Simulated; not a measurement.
**Two inputs for KAs4ClO6**

Cell: a COD entry.

Space group P6/mmm (No. 191); a = 5.2520, c = 8.8800 Å, γ = 120.00°.

| site | Wyckoff | site symmetry | x | y | z |
| --- | --- | --- | --- | --- | --- |
| K | 1b | 6/mmm | 0.0000 | 0.0000 | 0.5000 |
| As | 4h | 3m. | 0.3333 | 0.6667 | 0.2053 |
| Cl | 1a | 6/mmm | 0.0000 | 0.0000 | 0.0000 |
| O | 6i | 2mm | 0.5000 | 0.0000 | 0.3136 |

One atom of each set is listed.

Reference run. Level of theory: DFT, PBE, plane waves and PAW, scalar-relativistic, 420 eV cutoff, Γ-centred 5×5×3 k-points, Fermi–Dirac smearing 0.02 eV.

**Question.** The input is changed as follows: `hamiltonian.xc`: pbe → revpbe; `scf.initial_density.chi_scale`: not typed → 0.3; `scf.n_extra_bands`: not typed → 4. What happens to V_zz (10²¹ V/m²) and η?

**Answer.** 

```json
{"site": "K", "V_zz reference": "1.05", "η reference": "0.00", "V_zz changed": "1.04", "η changed": "0.00"}
{"site": "As", "V_zz reference": "-23.8", "η reference": "0.00", "V_zz changed": "-24.1", "η changed": "0.00"}
{"site": "Cl", "V_zz reference": "-0.078", "η reference": "0.00", "V_zz changed": "-0.13", "η changed": "0.00"}
{"site": "O", "V_zz reference": "10.00", "η reference": "0.76", "V_zz changed": "10.10", "η changed": "0.77"}
```

The largest change of V_zz is on As, from -23.8 to -24.1. In per cent, |V_zz| changes by -1 on K, +1 on As, +1 on O (all sites that start above 0.5). SCF iterations: 7 and 12.

On the reference run: At this cell the principal stresses reach 5 GPa in size with PBE, which can matter for small gradients. The largest force is 1.3 eV/Å, so the atoms aren't at the calculated equilibrium and relaxing them would move these values.

Of two timed runs behind this (inputs of 12 atoms), the shorter took 15 s of wall time and the longer 20 s, on one thread of Arm Neoverse V1. Launch command: `dft run input.yaml --threads 1 --pin off --max-ram 2560MiB --backend cpu --events-out ev --progress --plain --runs-dir out`. The hosts were shared, so the times are rough. The program was a development build.
